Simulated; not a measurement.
MoS2:

```
Mo S
1.0
     3.22746    0.00000    0.00000
    -1.61373    2.79507    0.00000
     0.00000    0.00000    6.31247
Mo S
1 2
Direct
  0.00000 0.00000 0.50000
  0.66667 0.33333 0.74468
  0.33333 0.66667 0.25532
```

Measurements of this composition are mostly on another form, of space group No. 194.

Base run:

| Item | Value |
| --- | --- |
| Program | unnamed code |
| Functional | r2SCAN |
| Potentials or basis | all-electron LAPW, scalar-relativistic |
| Cutoff | 238 eV |
| Density cutoff | 952 eV |
| Basis error allowed | 0.002 eV/atom |
| k mesh | 9 × 9 × 4 |
| Occupations | fermi-dirac, width 0.05 eV |
| Spin | no spin polarisation |

Its results: pressure 0.0 GPa; largest force 0.078 eV/Å.

Task: The run is repeated on the same cell with these changes: functional from r2SCAN to LDA. What comes out?

Result: Pressure -5.9 GPa; largest force 0.151 eV/Å.

Not every run made on this cell is shown here.

Wall-clock times with 3 atoms in the input: LDA band structure, 3.5 s; r2SCAN band structure, 4.5 s. They ran on 2 threads of AMD EPYC 9R45 (Zen 5). This isn't a like-for-like benchmark. The hosts were shared with other jobs. The program was a development build.
